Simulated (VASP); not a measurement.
# CeO (Fm-3m) in VASP: a series of runs, part 2 of 2

VASP 6.6.1.

## (6) Single point, PBE, collinear spin, ferromagnetic start

INCAR reads:

```
ADDGRID = False
ALGO = Normal
EDIFF = 1E-6
ENCUT = 250
GGA = PE
ISIF = 2
ISMEAR = 0
ISPIN = 2
LASPH = True
LCHARG = False
LMAXMIX = 6
LORBIT = 11
LREAL = False
LWAVE = False
MAGMOM = 1 0
NELM = 100
PREC = Accurate
SIGMA = 0.05
```

KPOINTS reads:

```
k-points
0
Gamma
  3 3 3
```

POSCAR reads:

```
CeO
1.0
    0.0000000000      2.4831414422      2.4831414422
    2.4831414422      0.0000000000      2.4831414422
    2.4831414422      2.4831414422      0.0000000000
Ce O
1 1
Direct
    0.0000000000      0.0000000000      0.0000000000
    0.5000000000      0.5000000000      0.5000000000
```

Potentials or basis: VASP PAW PBE potentials, release 64 (Ce, O_s).

On the command line:

```console
cat potpaw_PBE.64/Ce/POTCAR potpaw_PBE.64/O_s/POTCAR > POTCAR
mpirun -np 1 vasp_std > vasp.out
```

OUTCAR:

```text
EDIFF = 1E-6
   ENCUT = 250
   GGA = PE
   ISIF = 2
   ISMEAR = 0
   ISPIN = 2
   LASPH = True
   LORBIT = 11
   LREAL = False
   NELM = 100
   PREC = Accurate

 Found      4 irreducible k-points:

 Following reciprocal coordinates:
            Coordinates               Weight
  0.000000  0.000000  0.000000      1.000000
  0.333333  0.000000  0.000000      8.000000
  0.333333  0.333333  0.000000      6.000000
 -0.333333  0.333333  0.000000     12.000000
   k-points           NKPTS =      4   k-points in BZ     NKDIM =      4   number of bands    NBANDS=     14
   number of dos      NEDOS =    301   number of ions     NIONS =      2
   total plane-waves  NPLWV =   5832
   dimension x,y,z NGX =    18 NGY =   18 NGZ =   18
   dimension x,y,z NGXF=    36 NGYF=   36 NGZF=   36
   ions per type =               1   1
   NGX,Y,Z   is equivalent  to a cutoff of   8.52,  8.52,  8.52 a.u.
   NGXF,Y,Z  is equivalent  to a cutoff of  17.04, 17.04, 17.04 a.u.
 SYSTEM =  unknown system
   PREC   = accura    normal or accurate (medium, high low for compatibility)
   ISTART =      0    job   : 0-new  1-cont  2-samecut
   ICHARG =      2    charge: 1-file 2-atom 10-const
   ISPIN  =      2    spin polarized calculation?
   LNONCOLLINEAR =      F non collinear calculations
   LSORBIT =      F    spin-orbit coupling
   LASPH  =      T    aspherical Exc in radial PAW
   ENCUT  =  250.0 eV  18.37 Ry    4.29 a.u.   4.53  4.53  4.53*2*pi/ulx,y,z
   NELM   =    100;   NELMIN=  2; NELMDL= -5     # of ELM steps
   EDIFF  = 0.1E-05   stopping-criterion for ELM
   LREAL  =      F    real-space projection
   EDIFFG = 0.1E-04   stopping-criterion for IOM
   NSW    =      0    number of steps for IOM
   IBRION =     -1    ionic relax: 0-MD 1-quasi-New 2-CG
   NFREE  =      0    steps in history (QN), initial steepest desc. (CG)
   ISIF   =      2    stress and relaxation
   ISYM   =      2    0-nonsym 1-usesym 2-fastsym
   POTIM  = 0.5000    time-step for ionic-motion
   TEBEG  =    0.0;   TEEND  =   0.0 temperature during run
   PSTRESS=    0.0 pullay stress
   NELECT =      18.0000    total number of electrons
   NUPDOWN=      -1.0000    fix difference up-down
[... 108 lines left out ...]
      8       6.1578      1.00000
      9      10.1451      1.00000
     10      10.6402      0.00000
     11      10.7866      0.00000
     12      10.9937      0.00000
     13      11.0851      0.00000
     14      11.2105      0.00000
 Fermi energy:        10.4404591038

 spin component 2

 k-point     1 :       0.0000    0.0000    0.0000
  band No.  band energies     occupation
      1     -24.5831      1.00000
      2      -9.0360      1.00000
      3      -6.3873      1.00000
      4      -6.3873      1.00000
      5      -6.3873      1.00000
      6       5.5846      1.00000
      7       5.5846      1.00000
      8       5.5846      1.00000
      9      10.2563      1.00000
     10      11.3311      0.00000
     11      11.3311      0.00000
     12      11.3311      0.00000
     13      11.3650      0.00000
     14      11.3650      0.00000
[... 37 lines left out ...]
      1     -24.0809      1.00000
      2     -10.4820      1.00000
      3      -7.9366      1.00000
      4      -6.8424      1.00000
      5      -6.1321      1.00000
      6       4.6482      1.00000
      7       4.8703      1.00000
      8       6.1579      1.00000
      9      10.1453      1.00000
     10      10.6404      0.00000
     11      10.7868      0.00000
     12      10.9939      0.00000
     13      11.0853      0.00000
     14      11.2106      0.00000

------------------------ aborting loop because EDIFF is reached ----------------------------------------

  FORCE on cell =-STRESS in cart. coord.  units (eV):
  Direction    XX          YY          ZZ          XY          YZ          ZX
  --------------------------------------------------------------------------------------
  -------------------------------------------------------------------------------------
  Total       -1.4252763     -1.4252763     -1.4252763      0.0000000      0.0000000      0.0000000
  in kB      -74.5719116    -74.5719116    -74.5719116      0.0000000      0.0000000      0.0000000
  external PRESSURE =     -74.5719116 kB  Pullay stress =       0.0000000 kB

 VOLUME and BASIS-vectors are now :
 -----------------------------------------------------------------------------
  energy-cutoff  :      250.00
  volume of cell :       30.62
      direct lattice vectors                 reciprocal lattice vectors
     0.000000000  2.483141442  2.483141442    -0.201357841  0.201357841  0.201357841
     2.483141442  0.000000000  2.483141442     0.201357841 -0.201357841  0.201357841
     2.483141442  2.483141442  0.000000000     0.201357841  0.201357841 -0.201357841

 POSITION                                       TOTAL-FORCE (eV/Angst)
 -----------------------------------------------------------------------------------
      0.00000      0.00000      0.00000         0.000000      0.000000     -0.000000
      2.48314      2.48314      2.48314         0.000000      0.000000      0.000000
 -----------------------------------------------------------------------------------
    total drift:                               -0.000000      0.000000      0.000000

  FREE ENERGIE OF THE ION-ELECTRON SYSTEM (eV)
  ---------------------------------------------------
  free  energy   TOTEN  =       -16.5632962468 eV

  energy  without entropy=      -16.5632962440  energy(sigma->0) =      -16.56329625

 total charge

# of ion       s       p       d       f       tot
--------------------------------------------------
    1        1.969   5.757   0.946   1.145   9.817
    2        1.793   4.168   0.000   0.000   5.961
--------------------------------------------------
tot          3.761   9.926   0.946   1.145  15.778

 magnetization (x)

# of ion       s       p       d       f       tot
--------------------------------------------------
    1        0.000   0.000  -0.000   0.000   0.000
    2        0.000  -0.000   0.000   0.000  -0.000
--------------------------------------------------
tot          0.000  -0.000  -0.000   0.000   0.000
```

OSZICAR:

```text
N       E                     dE             d eps       ncg     rms          rms(c)
DAV:   1     0.107880073217E+03    0.10788E+03   -0.47561E+03   232   0.862E+02
DAV:   2    -0.107649126317E+02   -0.11864E+03   -0.11507E+03   328   0.213E+02
DAV:   3    -0.180095931274E+02   -0.72447E+01   -0.67028E+01   320   0.584E+01
DAV:   4    -0.182513720658E+02   -0.24178E+00   -0.24137E+00   380   0.101E+01
DAV:   5    -0.182565096027E+02   -0.51375E-02   -0.51288E-02   324   0.129E+00    0.213E+01
DAV:   6    -0.176885852565E+02    0.56792E+00   -0.39660E+01   312   0.401E+01    0.211E+01
DAV:   7    -0.165798841910E+02    0.11087E+01   -0.10922E+01   348   0.272E+01    0.137E+01
DAV:   8    -0.165673242735E+02    0.12560E-01   -0.37213E-01   294   0.479E+00    0.168E+00
DAV:   9    -0.165632589334E+02    0.40653E-02   -0.81631E-02   374   0.185E+00    0.546E-01
DAV:  10    -0.165633653005E+02   -0.10637E-03   -0.19907E-03   350   0.272E-01    0.340E-01
DAV:  11    -0.165633318497E+02    0.33451E-04   -0.17270E-04   388   0.963E-02    0.123E-01
DAV:  12    -0.165632952297E+02    0.36620E-04   -0.38827E-05   336   0.475E-02    0.227E-02
DAV:  13    -0.165632965570E+02   -0.13273E-05   -0.61933E-06   298   0.175E-02    0.903E-03
DAV:  14    -0.165632962468E+02    0.31027E-06   -0.85202E-07   166   0.724E-03
   1 F= -.16563296E+02 E0= -.16563296E+02  d E =-.278556E-08  mag=    -0.0000
```

stdout:

```text
POSCAR found type information on POSCAR CeO
 POSCAR found :  2 types and       2 ions
 scaLAPACK will be used
 LDA part: xc-table for (Slater+PW92), standard interpolation
 POSCAR, INCAR and KPOINTS ok, starting setup
 FFT: planning ... GRIDC
 FFT: planning ... GRID_SOFT
 FFT: planning ... GRID
 WAVECAR not read
 entering main loop
```

Run time: 4.8 s. Hardware: 1 thread of AMD EPYC 9R45 (Zen 5), shared host; peak memory 0.1 GiB.

The run converged, but a check on its numbers failed (symmetry, net force, bounds or a known fault of this set-up), so they aren't taken as properties of the crystal.

Caveat: the k mesh is coarse (spacing up to 0.73 Å⁻¹), so the values aren't converged; the cutoff lies under the usual one of these potentials, so the numbers hold a large basis-set error; the magnetic or orbital state may not be the lowest; spin-orbit coupling is left out, which moves the levels of the heavy elements; an odd mesh through Γ misses points on the zone boundary, where band edges often lie; without U or exact exchange the f levels are misplaced, which can close gaps and shift moments and volumes.

## (7) For comparison

An earlier run on the cell as given: functional PBE; potentials or basis VASP PAW PBE potentials, release 64 (Ce, O); cutoff 520 eV; k mesh 9 × 9 × 9; occupations fermi-dirac, width 0.05 eV; collinear spin, ferromagnetic start; starting moments [1.0, 0.0] μB.

* Pressure: 1.6 GPa
* Band gap on the k mesh: none (metal or under the smearing width)
* Net moment: 0.00 μB per cell
* Valence electrons inside the program's atomic spheres: Ce 9.83; O 4.99
